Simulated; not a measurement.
## Several inputs for YPO4

Cell: an entry of the Crystallography Open Database (COD).

Space group I4_1/amd:1 (No. 141); a = 6.8817, c = 6.0177 Å.

| site | Wyckoff | site symmetry | x | y | z |
| --- | --- | --- | --- | --- | --- |
| Y | 4a | -4m2 | 0.0000 | 0.5000 | 0.2500 |
| P | 4b | -4m2 | 0.0000 | 0.0000 | 0.5000 |
| O | 16h | .m. | 0.0000 | 0.1751 | 0.3397 |

One atom of each set is listed; the run and its k-mesh use a cell of 12 atoms with edges of 5.72, 5.72, 5.72 Å.

Reference run. Computed with an electronic-structure code: DFT, PBE, plane waves and PAW, scalar-relativistic, 420 eV cutoff, Γ-centred 5×5×5 k-points, Fermi–Dirac smearing 0.02 eV.

It gives V_zz (10²¹ V/m²) O 8.90 (η 0.17), Y -2.74 (η 0.00), P -0.75 (η 0.00). Each of these runs changes the input as listed (caps on SCF iterations aside):

A. scf.occupations.method: fermi_dirac → methfessel_paxton; scf.occupations.width: 0.02 → 0.3
B. kpoints.mp_grid.shift: not typed → [0.5, 0.5, 0.5]; total_charge: not typed → 1
C. accuracy: not typed → high; basis.ecutwfc: not typed → 200 eV

(1) How does each run end, and how far do the gradients move?

Results:

(1) 

| run | O V_zz (η) | Y V_zz (η) | P V_zz (η) | largest change of a gradient tensor, all atoms | note |
| --- | --- | --- | --- | --- | --- |
| A | 8.90 (0.17) | -2.74 (0.00) | -0.75 (0.00) | 0.00 | converged |
| B | 7.00 (0.20) | -3.07 (0.00) | -0.82 (0.00) | 2.39 | converged; cell charge +1 on a uniform background; no gap left; odd number of electrons without spin polarisation |
| C | 7.18 (0.09) | -2.52 (0.00) | -0.91 (0.00) | 1.72 | converged; cutoff below the recommended one |

Run B moves them most, on O (V_zz from 8.90 to 7.00).

Run B changes kpoints.mp_grid.shift, total_charge together, so the table can't tell their shares apart.

Run C changes accuracy, basis.ecutwfc together, so the table can't tell their shares apart.

On the reference run: At this cell the PBE pressure is 6 GPa, so with PBE the cell would grow if it were relaxed. The largest force is 0.3 eV/Å, so the atoms aren't at the calculated equilibrium and relaxing them would move these values. Without spin–orbit coupling (the program notes it for Y) the gradients can shift by some per cent, and by up to a factor of two, as the program warns.

Cost: 4 timed runs behind this (inputs of 12 atoms) needed 6.5 to 14 s of wall time each, on one thread of Arm Neoverse V2. Launch command: `dft run input.yaml --threads 1 --pin off --max-ram 2560MiB --backend cpu --events-out ev --progress --plain --runs-dir out`. The hosts were shared, so the times are rough. The program was a development build.
